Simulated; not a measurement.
Crystal: MnIr.

```xyz
2
Lattice="1.3246 0.7648 4.2399 -1.3246 0.7648 4.2399 0.0000 -1.5295 4.2399" Properties=species:S:1:pos:R:3 pbc="T T T"
Ir    0.0000    0.0000    0.0000
Mn    0.0000    0.0000    6.3598
```

The cell comes from a database or a generator and needn't be the stable form of this composition.

Program: an electronic-structure code. Alike in all runs: task single point; potentials or basis built-in PAW; spin collinear, ferromagnetic start; cell as given; k mesh 6 × 6 × 6; cutoff (eV) 500; smearing fermi-dirac 0.05 eV; the mesh is coarse, so values aren't converged. Hardware: 1 × NVIDIA H100 80GB HBM3 with 2 threads of AMD EPYC 7R13 Processor (Zen 3) (shared host).

Order these runs on this cell by their wall time, lowest first.
A. level r2SCAN0
B. level r2SCAN50
C. level r2SCANh

C (43 s), B (140 s), A (310 s).

Caveats: all runs use coarse meshes; the magnetic or orbital state may not be the lowest.
